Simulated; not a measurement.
Elastic constants of NbAs₂: input and output

All numbers below come from an electronic-structure code, DFT PBEsol, scalar-relativistic, plane waves, PAW.

Launched with:
```bash
dft run input.yaml --threads 4 --pin off --max-ram 12288MiB --backend cpu --events-out ev --progress --plain --runs-dir out
```

Input (bare energies are in eV):
```yaml
crystal:
  lattice:
    - [4.6672242785, -1.6799289263, 0.002351611]
    - [4.6672242785, 1.6799289263, 0.002351611]
    - [-3.8137983979, 0.0, 6.7755941085]
  atoms:
    - { symbol: Nb, position: [0.1568835266, 0.1568835266, 0.1956761186] }
    - { symbol: Nb, position: [0.8431164734, 0.8431164734, 0.8043238814] }
    - { symbol: As, position: [0.4050616497, 0.4050616497, 0.1081596045] }
    - { symbol: As, position: [0.5949383503, 0.5949383503, 0.8918403955] }
    - { symbol: As, position: [0.8586712585, 0.8586712585, 0.4716281192] }
    - { symbol: As, position: [0.1413287415, 0.1413287415, 0.5283718808] }
basis:
  ecutwfc: 420
kpoints:
  mp_grid: { grid: [12, 12, 6] }
hamiltonian:
  xc: pbesol
scf:
  occupations: { method: fermi_dirac, width: 0.15 }
output:
  forces: true
  stress: true
  eigenvalues: true
elastic:
  mode: relaxed_ion
  amplitude: 0.005
  stencil: two_point
```

From the output:
```
--- Elastic constants: 6 strain directions × 2 members + reference (group order 4) ---
  dense FFT box of the reference and of every strained cell: 36×36×54
  strains applied: 11, 22, 33, 23, 13, 12; error gains: componentwise 1.00 (the most a stress slope's error grows in a printed constant), spectral 1.00 (1 for all six strains in a standard setting)
  reference relaxed by the batch: 4 steps; max|allowed force component| 6.16e-4 eV/Å at the deck's positions, 1.84e-5 at the last accepted step, 1.84e-5 by the solve of record
  largest displacement 4.8e-5 Å; the constants are those of the deck's cell at these positions:
  atoms:
    - { symbol: Nb, position: [0.1568810312124389, 0.1568810312124389, 0.19567122367103584] }
    - { symbol: Nb, position: [0.8431189687875611, 0.8431189687875611, 0.8043287763289643] }
    - { symbol: As, position: [0.40506188441860425, 0.40506188441860425, 0.10816181733267437] }
    - { symbol: As, position: [0.5949381155813956, 0.5949381155813956, 0.8918381826673256] }
    - { symbol: As, position: [0.858666987079728, 0.858666987079728, 0.47162992506575513] }
    - { symbol: As, position: [0.1413330129202722, 0.1413330129202722, 0.5283700749342449] }
  C = ∂σ_k/∂η_j (tension-positive GPa; Voigt order 11 22 33 23 13 12):
       329.517     67.590     77.083     -0.000     -1.193     -0.000
        67.603    219.652     85.587      0.000     14.174      0.000
        77.085     85.558    244.893     -0.000     -4.212     -0.000
         0.000      0.000      0.000    125.032     -0.000     17.802
        -1.182     14.174     -4.194     -0.000     90.698     -0.000
         0.000      0.000     -0.000     17.803      0.000     83.238
  reference stress σ⁰ (GPa):      0.001      0.001     -0.000      0.000      0.000      0.000
  C* (energy form; C + prestress term) asymmetry max|C*_kj − C*_jk| = 2.984e-2 GPa — a small one proves nothing (zero by symmetry where the batch's group is 432, −43m or m−3m); a large one is finite-difference/SCF noise where every solve ...
  moduli (Voigt/Reuss/Hill, GPa): K = 139.40/136.44/137.92   G = 97.38/91.59/94.48   E = 230.76   ν = 0.221
  mechanically stable: yes (min eigenvalue of sym C = 76.68 GPa)
  strain η (Voigt 11):  stress-route row diagonal C_11 = 329.52 GPa, energy-path curvature d²(F+E_count+ΔE)/dδ²/Ω₀ = 329.51 GPa
         δ    σ_11 (GPa) F (eV) n_scf n_hpsi n_pw
    -5.000e-3      -1.6798      -28246.5817369       6  147623   2102   relax 4 steps, max|allowed force component| 2.41e-5 eV/Å
     5.000e-3       1.6154      -28246.5817996       6  147323   2118   relax 5 steps, max|allowed force component| 2.60e-6 eV/Å
  strain η (Voigt 22):  stress-route row diagonal C_22 = 219.65 GPa, energy-path curvature d²(F+E_count+ΔE)/dδ²/Ω₀ = 219.64 GPa
         δ    σ_22 (GPa) F (eV) n_scf n_hpsi n_pw
    -5.000e-3      -1.1134      -28246.5826645       6  148106   2094   relax 4 steps, max|allowed force component| 3.75e-5 eV/Å
     5.000e-3       1.0831      -28246.5826946       6  147566   2118   relax 4 steps, max|allowed force component| 4.10e-5 eV/Å
  strain η (Voigt 33):  stress-route row diagonal C_33 = 244.89 GPa, energy-path curvature d²(F+E_count+ΔE)/dδ²/Ω₀ = 244.92 GPa
         δ    σ_33 (GPa) F (eV) n_scf n_hpsi n_pw
    -5.000e-3      -1.2380      -28246.5824584       6  147776   2090   relax 4 steps, max|allowed force component| 3.89e-5 eV/Å
     5.000e-3       1.2109      -28246.5824863       6  147872   2112   relax 6 steps, max|allowed force component| 3.99e-6 eV/Å
  strain η (Voigt 23):  stress-route row diagonal C_44 = 125.03 GPa, energy-path curvature d²(F+E_count+ΔE)/dδ²/Ω₀ = 125.04 GPa
         δ    σ_23 (GPa) F (eV) n_scf n_hpsi n_pw
    -5.000e-3      -0.6252      -28246.5834651       6  266211   2106   relax 5 steps, max|allowed force component| 1.14e-5 eV/Å
     5.000e-3       0.6252      -28246.5834651       6  265924   2106   relax 5 steps, max|allowed force component| 9.50e-6 eV/Å
  strain η (Voigt 13):  stress-route row diagonal C_55 = 90.70 GPa, energy-path curvature d²(F+E_count+ΔE)/dδ²/Ω₀ = 90.71 GPa
         δ    σ_13 (GPa) F (eV) n_scf n_hpsi n_pw
    -5.000e-3      -0.4520      -28246.5837533       6  147407   2110   relax 5 steps, max|allowed force component| 1.72e-5 eV/Å
     5.000e-3       0.4550      -28246.5837484       7  162322   2110   relax 5 steps, max|allowed force component| 1.82e-5 eV/Å
  strain η (Voigt 12):  stress-route row diagonal C_66 = 83.24 GPa, energy-path curvature d²(F+E_count+ΔE)/dδ²/Ω₀ = 83.24 GPa
         δ    σ_12 (GPa) F (eV) n_scf n_hpsi n_pw
    -5.000e-3      -0.4162      -28246.5838107       6  265981   2106   relax 4 steps, max|allowed force component| 1.96e-5 eV/Å
     5.000e-3       0.4162      -28246.5838107       6  265731   2106   relax 5 steps, max|allowed force component| 1.28e-5 eV/Å
```

It took 59 min on 4 threads of Intel(R) Xeon(R) Processor @ 2.50GHz (Skylake/Cascade Lake) (shared host), peak memory 2.3 GiB.

In a metal, frequencies and elastic constants depend on the k mesh and the smearing, soft modes and shear constants most. A semilocal functional can close a gap that the real compound has.